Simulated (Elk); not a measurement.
Input of an Elk 11.2.3 (patched build) run:

File run.py:

```python
from ase.io import read
from dftd3.ase import DFTD3
from dftd4.ase import DFTD4
from ase.calculators.elk import ELK, ElkProfile

atoms = read("POSCAR", format="vasp")
params = {
    'tasks': [[0]],
    'xctype': [100, 117, 130],
    'ngridk': [9, 9, 5],
    'rgkmax': 10.0,
    'gmaxvr': 20.0,
    'lmaxapw': 10,
    'lmaxo': 8,
    'nrmtscf': 1.5,
    'nxlo': 2,
    'lorbcnd': True,
    'nempty': 8,
    'epspot': 1e-06,
    'epsengy': 1e-05,
    'maxscl': 120,
    'stype': 3,
    'swidth': 0.001837466,
    'tforce': True,
}
atoms.calc = ELK(profile=ElkProfile(command="elk", sppath="./"), directory=".", **params)
print("forces (eV/A)")
print(atoms.get_forces().round(5))
print("energy (eV)", atoms.get_potential_energy())
for name, calc in [('D3', DFTD3(method='rpbe', damping='d3zero')), ('D3(BJ)', DFTD3(method='rpbe', damping='d3bj')), ('D4', DFTD4(method='rpbe'))]:
    copy = atoms.copy()
    copy.calc = calc
    print("dispersion", name, "energy (eV)", copy.get_potential_energy())
print("Fermi level (eV)", atoms.calc.get_fermi_level())
```

Potentials or basis: APW+lo converged.

The run is started by

```console
$ OMP_NUM_THREADS=4 python run.py
```

Question: Estimate the equilibrium volume.

Answer: 18.13 Å³/atom.

Question: Predict the bulk modulus at fixed shape and positions.

Answer: 156 GPa.

Question: Predict the pressure derivative of the bulk modulus.

Answer: 4.0.

Energy against volume, from the lowest point:
```
volume (Å³/atom)  energy (meV/atom)
          17.845               2.03
          18.225               0.00
          18.605               5.51
          18.984              17.80
          19.364              36.21
          19.744              60.13
          20.123              88.99
```

Caveat: the cell was scaled at fixed shape and fractional positions, which overstates the stiffness of a crystal with free parameters, most of all of layers and chains. The run has no spin-orbit coupling, so splittings on Ta are missing.

Timing: the RPBE+D3(BJ) equation of state behind this (3 atoms in its input) took 33 min of wall time on 4 threads of Arm Neoverse N1. The host was shared, so the time is rough.
